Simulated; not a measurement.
Input and command of a calculation (plane waves; scalar-relativistic PAW potentials unless the input names others):

```yaml
crystal:
  lattice:
    - [3.149723997, 0.0, 0.0]
    - [-1.5748619985, 2.7277409963, 0.0]
    - [0.0, 0.0, 7.1461083597]
  atoms:
    - { symbol: Mo, position: [0.0, 0.0, 0.0] }
    - { symbol: S, position: [0.3333333333, 0.6666666667, 0.2356692374] }
    - { symbol: S, position: [0.3333333333, 0.6666666667, 0.7643307626] }
basis:
  ecutwfc: 420
kpoints:
  mp_grid: { grid: [12, 12, 4] }
hamiltonian:
  xc: pbe
  dispersion: d3bj
scf:
  occupations: { method: gaussian, width: 0.05 }
  max_iter: 60
output:
  forces: true
  eigenvalues: true
  stress: true
accuracy: [1, 2]
```

```bash
dft run input.yaml --threads 1 --pin off --max-ram 2560MiB --backend cpu --events-out ev --progress --plain --runs-dir out
```

Question: What is wrong with this input?

Answer: The program refuses it, because of a value of the wrong type (accuracy: not typed → [1, 2]). Without that key it is accepted.

Abridged log:
```
Error: YAML parse error: error: line 24 column 11: expected string scalar
  --> <input>:24:11
   |
22 |   eigenvalues: true
23 |   stress: true
24 | accuracy: [1, 2]
   |           ^ expected string scalar
```